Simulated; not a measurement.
# CaP2Ru2 (I4/mmm): convergence with smearing width

Aim: find how far smearing width must go before the results for CaP2Ru2 settle, at r2SCAN. This setting moves, with any that are tied to it; all else stays.

Everything below comes from runs of the program. Logs are shortened: lines on timing, memory, paths and dates and some standing lists are left out, and cuts for length are marked.

**1. The structure**

It takes space group I4/mmm (No. 139, tetragonal). The conventional cell has a = 4.047 Å, b = 4.047 Å, c = 9.927 Å, α = 90.00°, β = 90.00°, γ = 90.00°. Around Ru (site symmetry -4m2) lie 4 P at 2.32 Å. Around Ca (site symmetry 4/mmm) lie 10 P at 3.16 to 3.62 Å and 8 Ru at 3.20 Å. P (site symmetry 4mm) is surrounded by 4 Ru at 2.32 Å.

The cell is a database's computed one.

**2. With smearing width 0.3 eV**

Input file input.yaml:

```yaml
crystal:
  lattice:
    - [-2.0232976856, 2.0232976856, 4.9636705479]
    - [2.0232976856, -2.0232976856, 4.9636705479]
    - [2.0232976856, 2.0232976856, -4.9636705479]
  atoms:
    - { symbol: Ru, position: [0.25, 0.75, 0.5] }
    - { symbol: Ru, position: [0.75, 0.25, 0.5] }
    - { symbol: Ca, position: [0.0, 0.0, 0.0] }
    - { symbol: P, position: [0.3642886, 0.3642886, 0.0] }
    - { symbol: P, position: [0.6357114, 0.6357114, 0.0] }
hamiltonian:
  xc: r2scan
  pseudopotentials: { kind: paw }
kpoints:
  mp_grid: { grid: [8, 8, 8] }
scf:
  occupations: { method: fermi_dirac, width: 0.3 }
output:
  forces: true
  stress: true
  eigenvalues: true
```

Potentials or basis: built-in PAW.

Launch:

```console
$ dft run input.yaml --threads 2 --pin off --max-ram 5632MiB --backend cpu --events-out ev --progress --plain --runs-dir out
```

It took 11 s on 2 threads of Intel Xeon Platinum 8259CL at 2.50GHz (Skylake/Cascade Lake), shared host; peak memory 0.66 GiB.

Results:

```
Free energy            : -15126.7875 eV
Pressure               : 0.3 GPa
Largest force          : 0.248 eV/Å
Band gap on the k mesh : none (metal or under the smearing width)
```

**3. With smearing width 0.2 eV**

Edit input.yaml of step 2 so:

```diff
@@ -17,3 +17,3 @@
 scf:
-  occupations: { method: fermi_dirac, width: 0.3 }
+  occupations: { method: fermi_dirac, width: 0.2 }
 output:
```

Potentials or basis: built-in PAW.

Launch:

```console
$ dft run input.yaml --threads 2 --pin off --max-ram 5632MiB --backend cpu --events-out ev --progress --plain --runs-dir out
```

Run time: 9.6 s. Hardware: 2 threads of Intel Xeon Platinum 8259CL at 2.50GHz (Skylake/Cascade Lake), shared host; peak memory 0.69 GiB.

What came out:

```
Free energy            : -15126.6488 eV
Pressure               : -0.1 GPa
Largest force          : 0.142 eV/Å
Band gap on the k mesh : none (metal or under the smearing width)
```

**4. With smearing width 0.15 eV**

Edit input.yaml of step 3 so:

```diff
@@ -17,3 +17,3 @@
 scf:
-  occupations: { method: fermi_dirac, width: 0.2 }
+  occupations: { method: fermi_dirac, width: 0.15 }
 output:
```

Launch:

```console
$ dft run input.yaml --threads 2 --pin off --max-ram 5632MiB --backend cpu --events-out ev --progress --plain --runs-dir out
```

It took 11 s on 2 threads of Intel Xeon Platinum 8259CL at 2.50GHz (Skylake/Cascade Lake), shared host; peak memory 0.68 GiB.

What came out:

```
Free energy            : -15126.6063 eV
Pressure               : -0.2 GPa
Largest force          : 0.100 eV/Å
Band gap on the k mesh : none (metal or under the smearing width)
```

**5. With smearing width 0.1 eV**

Edit input.yaml of step 4 so:

```diff
@@ -17,3 +17,3 @@
 scf:
-  occupations: { method: fermi_dirac, width: 0.15 }
+  occupations: { method: fermi_dirac, width: 0.1 }
 output:
```

Launch:

```console
$ dft run input.yaml --threads 2 --pin off --max-ram 5632MiB --backend cpu --events-out ev --progress --plain --runs-dir out
```

Wall time 9.4 s (2 threads of Intel Xeon Platinum 8259CL at 2.50GHz (Skylake/Cascade Lake), shared host); peak memory 0.67 GiB.

Results:

```
Free energy            : -15126.5782 eV
Pressure               : -0.3 GPa
Largest force          : 0.069 eV/Å
Band gap on the k mesh : none (metal or under the smearing width)
```

**6. With smearing width 0.05 eV**

Edit input.yaml of step 5 so:

```diff
@@ -17,3 +17,3 @@
 scf:
-  occupations: { method: fermi_dirac, width: 0.1 }
+  occupations: { method: fermi_dirac, width: 0.05 }
 output:
```

Potentials or basis: built-in PAW.

Launch:

```console
$ dft run input.yaml --threads 2 --pin off --max-ram 5632MiB --backend cpu --events-out ev --progress --plain --runs-dir out
```

Wall time 9.4 s (2 threads of Intel Xeon Platinum 8259CL at 2.50GHz (Skylake/Cascade Lake), shared host); peak memory 0.67 GiB.

The run converged. Its results:

| Quantity | Value |
| --- | --- |
| Free energy | -15126.5624 eV |
| Pressure | -0.3 GPa |
| Largest force | 0.056 eV/Å |
| Band gap on the k mesh | none (metal or under the smearing width) |

**7. With smearing width 0.025 eV**

Edit input.yaml of step 6 so:

```diff
@@ -17,3 +17,3 @@
 scf:
-  occupations: { method: fermi_dirac, width: 0.05 }
+  occupations: { method: fermi_dirac, width: 0.025 }
 output:
```

Launch:

```console
$ dft run input.yaml --threads 2 --pin off --max-ram 5632MiB --backend cpu --events-out ev --progress --plain --runs-dir out
```

It took 9.7 s on 2 threads of Intel Xeon Platinum 8259CL at 2.50GHz (Skylake/Cascade Lake), shared host; peak memory 0.67 GiB.

The run converged. Its results:

```yaml
Free_energy: -15126.5589 eV
Pressure: -0.3 GPa
Largest_force: 0.056 eV/Å
Band_gap_on_the_k_mesh: none (metal or under the smearing width)
```

**8. With smearing width 0.01 eV**

Edit input.yaml of step 7 so:

```diff
@@ -17,3 +17,3 @@
 scf:
-  occupations: { method: fermi_dirac, width: 0.025 }
+  occupations: { method: fermi_dirac, width: 0.01 }
 output:
```

Launch:

```console
$ dft run input.yaml --threads 2 --pin off --max-ram 5632MiB --backend cpu --events-out ev --progress --plain --runs-dir out
```

Wall time 11 s (2 threads of Intel Xeon Platinum 8259CL at 2.50GHz (Skylake/Cascade Lake), shared host); peak memory 0.68 GiB.

The run converged. Its results:

```yaml
Free_energy: -15126.5582 eV
Pressure: -0.3 GPa
Largest_force: 0.060 eV/Å
Band_gap_on_the_k_mesh: none (metal or under the smearing width)
```

**9. With smearing width 0.005 eV**

Edit input.yaml of step 8 so:

```diff
@@ -17,3 +17,3 @@
 scf:
-  occupations: { method: fermi_dirac, width: 0.01 }
+  occupations: { method: fermi_dirac, width: 0.005 }
 output:
```

Potentials or basis: built-in PAW.

Launch:

```console
$ dft run input.yaml --threads 2 --pin off --max-ram 5632MiB --backend cpu --events-out ev --progress --plain --runs-dir out
```

Log:

```text
Warning: RAYON_NUM_THREADS=2 ignored (pool sized by the plan → 2); use --threads N
basis.fft_grid_basis auto: the FFT boxes are laid along the combinations [[1, 0, 1], [0, 1, 1], [0, 0, 1]] of the cell's own vectors, 4.047, 4.047 and 5.729 Å long. The dense box has 30×30×45 points. Along the cell's own vectors, as sized, it would have 45×45×45, 2.25 times as many. Of the 16 symmetry operations that the crystal satisfies within crystal.symmetry.tolerance (time reversal apart; of a slab, those that keep its plane) the dense box along the cell's own vectors carries 16, and the one as laid loses 12 of those. basis.fft_grid_basis: typed keeps the cell's own vectors: state it where this run's energies or levels are differenced outside the engine with another run's, or held beside a run that keeps those vectors.
Engine: dft, x86_64-unknown-linux-gnu
Pseudopotentials: kind: paw
Pseudopotential: Ru, paw, valence charge 16, recommended cutoff 500 eV (meta_gga), Ru.paw
Pseudopotential: Ca, paw, valence charge 10, recommended cutoff 500 eV (meta_gga), Ca.paw
Pseudopotential: P, paw, valence charge 5, recommended cutoff 500 eV (meta_gga), P.paw
Functional definition: r2SCAN
  parameter k0 = 0.174
  parameter k1 = 0.065
  parameter a1 = 4.9479
  exchange = r2scan_x(k0 = k0, k1 = k1, a1 = a1)
  correlation = r2scan_c
Crystal: 5 atoms, lattice volume = 81.280 Å³
Basis set: ecut = 500 eV, 2083 PW (Γ), FFT grids on a1+a3, a2+a3, a3, exchange–correlation on 120×120×180 points (64 copies of the dense FFT grid, shifted against one another)
Bands: 32, of which v1, the nominal top of the filled ones, is band 26 counted from 1 (25 counted from 0)
Symmetry: 16 space group operations
Space group: I4/mmm (ITA 139), of the structure as read, at distance tolerance 4.3e-5 Å
k-points: 59 of 512
Non-local potential: Ru, projectors of the file, l = 0: 3, l = 1: 2, l = 2: 2, l = 3: 1
Non-local potential: Ca, projectors of the file, l = 0: 3, l = 1: 2, l = 2: 2
Non-local potential: P, projectors of the file, l = 0: 2, l = 1: 2, l = 2: 2
PAW form: soft (Blöchl's): semilocal exchange-correlation on the pseudo side does not see the compensation charge
PAW frozen core: Ru, regenerated for the run's functional (the file was generated under x = pbe(κ = 0.804, μ = 0.2195149727645171), c = pbe(β = 0.06672455060314922))
PAW frozen core: Ca, regenerated for the run's functional (the file was generated under x = pbe(κ = 0.804, μ = 0.2195149727645171), c = pbe(β = 0.06672455060314922))
PAW frozen core: P, regenerated for the run's functional (the file was generated under x = pbe(κ = 0.804, μ = 0.2195149727645171), c = pbe(β = 0.06672455060314922))
PAW one-centre angular grid: Ru, 590 points (default); XC on 160 Gauss nodes
PAW one-centre angular grid: Ca, 302 points (default); XC on 160 Gauss nodes
PAW one-centre angular grid: P, 302 points (default); XC on 160 Gauss nodes
Initial density: superposition of atomic densities (neutral atoms: chi_scale 0, normalization atom), corrected by the library's trained network
Initial wavefunctions: pseudopotential atomic-orbital guess
Functional: x = r2scan, c = r2scan; τ floored in thin density (d = 2e-4 eV/Å³)
SCF iter   1: F=—  HF=-15126.493287 eV  |F-HF|=—  |Δ(HF+E_count)|=         —  Δρ=9.30e-3  dr2=9.83e-2  dr2_τ=5.23e-2  ethr=1.77e-3  ⟨swp⟩=9.1  Hψ=9390  notcnv=0
preconditioner: auto → Resta (q_TF=auto, 2.533 Å⁻¹)  ε∞=6.1  [insulator: Δε(μ)=0.017 eV  Ē_g=10.663 eV  σ=0.005 eV  W_gap=0.62  n_scr=24 (ndim 8)  ℏωp=24.0 eV  f_vac=0.000  D(μ)=0.87/eV (n_scr^D=2)  ε∞_Penn≈6.1]
SCF iter   2: F=—  HF=-15126.559184 eV  |F-HF|=—  |Δ(HF+E_count)|=   6.59e-2  Δρ=4.95e-3  dr2=1.15e-2  dr2_τ=3.02e-3  ethr=1.89e-4  ⟨swp⟩=3.1  Hψ=3428  notcnv=0  defer=92
SCF iter   3: F=—  HF=-15126.558471 eV  |F-HF|=—  |Δ(HF+E_count)|=   7.13e-4  Δρ=2.25e-3  dr2=3.83e-3  dr2_τ=1.42e-4  ethr=2.20e-5  ⟨swp⟩=3.5  Hψ=3483  notcnv=0  defer=33
automatic band count: iteration 3 solves 31 bands in place of 32: the levels show a gap, and the empty bands left out lie too high to hold charge; the band table lists the bands solved (type scf.n_extra_bands for more)
SCF iter   4: F=—  HF=-15126.558162 eV  |F-HF|=—  |Δ(HF+E_count)|=   3.09e-4  Δρ=3.89e-4  dr2=1.26e-4  dr2_τ=1.68e-5  ethr=7.36e-6  ⟨swp⟩=3.8  Hψ=3401  notcnv=0  defer=33
SCF iter   5: F=—  HF=-15126.558185 eV  |F-HF|=—  |Δ(HF+E_count)|=   2.29e-5  Δρ=9.78e-5  dr2=1.10e-5  dr2_τ=6.02e-7  ethr=2.41e-7  ⟨swp⟩=2.0  Hψ=2972  notcnv=0  defer=33
SCF iter   6: F=—  HF=-15126.558189 eV  |F-HF|=—  |Δ(HF+E_count)|=   4.08e-6  Δρ=2.12e-5  dr2=4.72e-7  dr2_τ=4.40e-8  ethr=2.12e-8  ⟨swp⟩=2.0  Hψ=2581  notcnv=0  defer=33
SCF iter   7: F=-15126.558189 eV  HF=-15126.558189 eV  |F-HF|=9.41e-9  |Δ(HF+E_count)|=   4.73e-8  Δρ=4.45e-6  dr2=2.49e-8  dr2_τ=1.19e-9  ethr=1.92e-10  ⟨swp⟩=9.2  Hψ=8321  notcnv=0
SCF 1 converged in 7 iterations: F = -15126.558189 eV  dr2 = 2.49e-8
SCF converged after 7 iterations
Free energy (F): -15126.558189 eV
Harris-Foulkes:  -15126.558189 eV  (|F-HF|=9.41e-9)
Internal energy: -15126.558144 eV  (E = F + TS)
E sigma→0 (E₀):  -15126.558166 eV
Entropy (-TS):   -0.000045 eV (-0.009 meV/atom)
Fermi energy:    14.664946 eV
--- Per-component energies (eV) ---
  E_band       = -426.351297
  E_kinetic    = 1461.656789
  E_local      = -4874.040493  (includes V_loc(G=0)·N_el)
  E_nonlocal   = 816.091839
  E_hartree    = 1758.407235
  E_xc         = -627.232783
  E_vxc        = -866.326128  (∫ρ·V_xc dr)
  E_paw        = -8975.020034  (= ΣΔE_a)
  E_vpaw       = -536.577512  (= ΣTr[D̂ρ^β])
  E_aug_tail   = 0.000173  (compensation charges beyond the density's cutoff)
  E_vtau       = 56.019794  (kinetic-family band-sum trace: ∫τ·v_τ [+ j·A + Jᵃ·Aᵃ] dr)
  E_ewald      = -4685.396608
  E_core_change = -1.024261  (= ΣΔE_core)
  E_smearing   = -0.000045  (= −TS)
  E_closure    = 0.000000  (closes the sum)
  Σ components = -15126.558189   (vs F -15126.558189, Δ=0.00e0)
--- Forces (eV/Å), atoms counted from 1 ---
  atom   1  Ru     0.00000000     0.00000000     0.00000000
  atom   2  Ru     0.00000000    -0.00000000     0.00000000
  atom   3  Ca     0.00000000     0.00000000    -0.00000000
  atom   4  P      0.00000000     0.00000000     0.06106457
  atom   5  P      0.00000000    -0.00000000    -0.06106457
  max |Σ_I F_I| component: 3.90e-18 eV/Å
--- Stress (GPa, compression-positive) ---
       -0.359710      -0.000000       0.000000
       -0.000000      -0.359710      -0.000000
        0.000000       0.000000      -0.274802
  P = ⅓ Tr σ = -0.3314 GPa (-3.314 kbar)
--- Band table (eV; the first three rows and the last of 59) ---
  k-point 0: bands = ["-60.2145", "-60.1519", "-29.7308", "-29.7308", "-29.4173", "-29.4173", "-29.3716", "-29.2891", "-28.0290", "-8.2004", "-8.2004", "-8.1766", "0.9269", "3.1136", "7.3265", "8.8126", "8.8126", "9.7945", "10.0784", "10.9404", "10.9404", "13.2231", "13.3600", "13.8832", "14.2525", "14.2525", "15.7137", "15.8733", "17.1521", "17.1521", "17.9056"]
  k-point 1: bands = ["-60.2099", "-60.1564", "-29.7385", "-29.6806", "-29.4722", "-29.4123", "-29.3653", "-29.2949", "-28.0278", "-8.2123", "-8.2081", "-8.1748", "1.1404", "3.1915", "7.5443", "8.5338", "8.9780", "9.9362", "10.0958", "10.5020", "11.2452", "13.0318", "13.2518", "13.4646", "13.7712", "13.9379", "15.2693", "16.0567", "16.3893", "18.0140", "18.3300"]
  k-point 2: bands = ["-60.1987", "-60.1674", "-29.7572", "-29.6030", "-29.5583", "-29.3999", "-29.3499", "-29.3088", "-28.0250", "-8.2363", "-8.2268", "-8.1705", "1.6405", "3.3713", "7.6409", "8.6762", "9.3627", "9.3760", "9.8840", "10.6660", "11.6973", "12.6005", "12.7011", "12.8267", "13.2842", "13.3153", "14.6331", "15.9083", "16.2260", "18.2503", "18.8122"]
  k-point 58: bands = ["-60.2145", "-60.1519", "-29.7308", "-29.7308", "-29.4173", "-29.4173", "-29.3763", "-29.2888", "-28.0236", "-8.1984", "-8.1984", "-8.1935", "1.8736", "1.9745", "7.3434", "9.0016", "9.0016", "9.8266", "10.0553", "10.4531", "10.4531", "12.3232", "13.9161", "14.4654", "14.4654", "15.1131", "15.8731", "16.5367", "17.5867", "18.4348", "18.5285"]
```

Run time: 9.3 s. Hardware: 2 threads of Intel Xeon Platinum 8259CL at 2.50GHz (Skylake/Cascade Lake), shared host; peak memory 0.68 GiB.

Results:

- Free energy: -15126.5582 eV
- Pressure: -0.3 GPa
- Largest force: 0.061 eV/Å
- Band gap on the k mesh: none (metal or under the smearing width)

**10. Result**

```
smearing width  energy less the tightest run, at zero smearing (meV/atom)  pressure (GPa)  largest force (eV/Å)  SCF cycles  CPU time (s)  peak memory (GiB)
        0.3 eV                                                       7.95            0.30                 0.248           7            22               0.66
        0.2 eV                                                       2.10           -0.12                 0.142           7            19               0.69
       0.15 eV                                                       0.83           -0.22                 0.100           7            20               0.68
        0.1 eV                                                       0.32           -0.27                 0.069           7            18               0.67
       0.05 eV                                                       0.15           -0.29                 0.056           7            18               0.67
      0.025 eV                                                       0.05           -0.31                 0.056           7            19               0.67
       0.01 eV                                                       0.00           -0.33                 0.060           8            21               0.68
      0.005 eV                                                       0.00           -0.33                 0.061           7            18               0.68
```

Against the tightest run, the energy stays within 1 meV/atom from 0.15 eV on; the pressure stays within 0.1 GPa from 0.1 eV on; the largest force stays within 0.005 eV/Å from 0.025 eV on. Narrower smearing needs a denser k mesh, so at a fixed mesh the narrowest width isn't the most accurate. The tightest run that finished is the yardstick and may itself not be fully converged.

Caveats: the PAW data sets come from PBE, with cores solved anew for the run's functional, which leaves a small shift of forces and pressure.
